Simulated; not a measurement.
# A series in volume scale on HgTe

Results calculated with an electronic-structure code, not measured. Periodic Kohn-Sham DFT of a crystal at fixed atoms, scaled to volume_scale times the given cell; pressure positive in compression, energy less spherical unpolarised free atoms, largest_vzz the field gradient of largest size among the nuclei.

The cell before it is scaled or strained (space group Fm-3m, No. 225):
```
HgTe
1.0
      0.0000     2.9215     2.9215
      2.9215     0.0000     2.9215
      2.9215     2.9215     0.0000
Hg Te
1 1
Direct
  0.00000 0.00000 0.00000
  0.50000 0.50000 0.50000
```

Settings of every row: method frozen-core PAW; functional LDA; relativity scalar; k mesh 10x10x10; filling fermi-dirac; smearing width 0.08 eV; wave cutoff 420 eV; paw set soft_2.

Atom start moment: 0 on all atoms.

Limits: PAW files made with PBE; no spin-orbit coupling on heavy atoms.

| row | volume scale | V (Å³/atom) | pressure (GPa) |
| --- | --- | --- | --- |
| 1 | 0.94 | 23.439 | 10.043 |
| 2 | 0.9405 | 23.452 | 9.982 |
| 3 | 0.96 | 23.938 | 7.724 |
| 4 | 0.98 | 24.437 | 5.665 |
| 5 | 0.99 | 24.686 | 4.723 |
| 6 | 1 | 24.935 | 3.836 |
| 7 | 1.01 | 25.185 | 3.001 |
| 8 | 1.02 | 25.434 | 2.213 |
| 9 | 1.04 | 25.933 | 0.774 |
| 10 | 1.06 | 26.432 | ? |

Question: what pressure should row 10 give?

Worked fit of pressure. Take u = (V_r/V)^(2/3) − 1 with V_r = 24.686 Å³ an atom, which is twice the finite (Eulerian) strain; such expansions in the strain, on which the Birch-Murnaghan equation of state is built, carry the rest volume and the bulk modulus. The shown rows have u = 0.03516, 0.03478, 0.02072, 0.00678, 0, -0.00667, -0.01325, -0.0197, -0.03232. Least squares give pressure = 4.7236 + 135.76 × u + 430.6 × u² + 345 × u³ GPa; a parabola predicts inner rows, each left out in turn, worse (root mean square 0.0038 against 0.0016 GPa). The rows lie off it by -0.001, 0.001, 0.000, 0.001, -0.001, -0.001, 0.001, -0.001, 0.000. The withheld row has u = -0.04454, so the fit gives 4.7236 + 135.76 × (-0.04454) + 430.6 × (-0.04454)² + 345 × (-0.04454)³ = -0.499 GPa.

The calculation gave -0.503 GPa. The fit lies 0.004 GPa (0.038 % of the column's range) above it; its largest miss of a shown row is 0.001 GPa. This row lies beyond the range of the fit.

Cost: 10 timed runs behind this (inputs of 2 atoms) took 4.9 to 16 s of wall time each (median 5.4 s), on one thread of Arm Neoverse V1. Launch command: `dft run input.yaml --threads 1 --pin off --max-ram 3072MiB --backend cpu --events-out ev --progress --plain --runs-dir out`. The hosts were shared with other jobs. The program was a development build.
